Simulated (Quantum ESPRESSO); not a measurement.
A calculation with Quantum ESPRESSO 7.5 of Tl2S (ASE script, structure typed inline):

Contents of run.py:

```python
import numpy as np
from ase.calculators.espresso import Espresso, EspressoProfile
from ase import Atoms

atoms = Atoms(['Tl', 'Tl', 'S'],
              cell=[[4.05, 0.0, 0.0], [-2.025, 3.5074028853, 0.0], [0.0, 0.0, 6.0633333333]],
              scaled_positions=[[0.6666666667, 0.3333333333, 0.2742], [0.3333333333, 0.6666666667, 0.7258], [0.0, 0.0, 0.0]],
              pbc=True)

input_data = {
    'control': {'calculation': 'scf', 'prefix': 'pwscf', 'outdir': './tmp', 'tprnfor': True, 'tstress': True, 'disk_io': 'nowf'},
    'system': {'ecutwfc': 55.0, 'ecutrho': 440.0, 'nbnd': 24, 'occupations': 'smearing', 'smearing': 'fd', 'degauss': 0.00367493},
    'electrons': {'conv_thr': 6e-10, 'electron_maxstep': 120, 'mixing_beta': 0.5},
}
pseudopotentials = {'Tl': 'Tl_pbe_v1.2.uspp.F.UPF', 'S': 's_pbe_v1.4.uspp.F.UPF'}
profile = EspressoProfile(command='pw.x', pseudo_dir='pseudo')
dft = Espresso(profile=profile, input_data=input_data, pseudopotentials=pseudopotentials, kpts=(8, 8, 5), koffset=(0, 0, 0))
atoms.calc = dft

print(f'energy {atoms.get_potential_energy():.8f} eV')
print('forces (eV/A)')
print(np.round(atoms.get_forces(), 6))
print('stress (eV/A^3, Voigt)')
print(np.round(atoms.get_stress(), 8))
print(f'Fermi level {dft.get_fermi_level():.4f} eV')
```

Potentials or basis: SSSP 1.3 efficiency PBE.

Launch:

```bash
$ OMP_NUM_THREADS=1 python run.py
```

The cell comes from a database or a generator and needn't be the stable form of this composition.

Problem. Write the same calculation in another form: native input, structure typed inline.

Solution. As run:

File pw.in:

```
&CONTROL
  calculation = 'scf'
  prefix = 'pwscf'
  outdir = './tmp'
  pseudo_dir = './pseudo'
  tprnfor = .true.
  tstress = .true.
  disk_io = 'low'
/
&SYSTEM
  ibrav = 0
  nat = 3
  ntyp = 2
  ecutwfc = 55
  ecutrho = 440
  nbnd = 24
  occupations = 'smearing'
  smearing = 'fd'
  degauss = 0.00367493
/
&ELECTRONS
  conv_thr = 6d-10
  electron_maxstep = 120
  mixing_beta = 0.5
/
ATOMIC_SPECIES
Tl   204.3800 Tl_pbe_v1.2.uspp.F.UPF
S     32.0600 s_pbe_v1.4.uspp.F.UPF
CELL_PARAMETERS angstrom
   4.0500000000    0.0000000000    0.0000000000
  -2.0250000000    3.5074028853    0.0000000000
   0.0000000000    0.0000000000    6.0633333333
ATOMIC_POSITIONS crystal
Tl     0.6666666667    0.3333333333    0.2742000000
Tl     0.3333333333    0.6666666667    0.7258000000
S      0.0000000000    0.0000000000    0.0000000000
K_POINTS automatic
8 8 5 0 0 0
```

Contents of pp_density.in:

```
&INPUTPP
  prefix = 'pwscf'
  outdir = './tmp'
  filplot = 'density.dat'
  plot_num = 0
/
&PLOT
  nfile = 1
  filepp(1) = 'density.dat'
  iflag = 3
  output_format = 6
  fileout = 'density.cube'
/
```

File pp_potential.in:

```
&INPUTPP
  prefix = 'pwscf'
  outdir = './tmp'
  filplot = 'potential.dat'
  plot_num = 11
/
&PLOT
  nfile = 1
  filepp(1) = 'potential.dat'
  iflag = 3
  output_format = 6
  fileout = 'potential.cube'
/
```

Potentials or basis: SSSP 1.3 efficiency PBE.

The run is started by

```sh
$ OMP_NUM_THREADS=1 pw.x -in pw.in > pw.out
$ OMP_NUM_THREADS=1 pp.x -in pp_density.in > pp_density.out
$ OMP_NUM_THREADS=1 pp.x -in pp_potential.in > pp_potential.out
```

Both were run:

|  | ASE script, structure typed inline | native input, structure typed inline |
| --- | --- | --- |
| Pressure | 3.3 GPa | 3.3 GPa |
| Largest force | 0.160 eV/Å | 0.160 eV/Å |
| Band gap on the k mesh | none (metal or under the smearing width) | none (metal or under the smearing width) |

Keys that steer only the numerical path or the files written may differ.

Timing: two timed runs behind this (PBE single point; inputs of 3 atoms) needed 2.1 min of wall time each, on one thread of Arm Neoverse V1. The hosts were shared, so the times are rough.
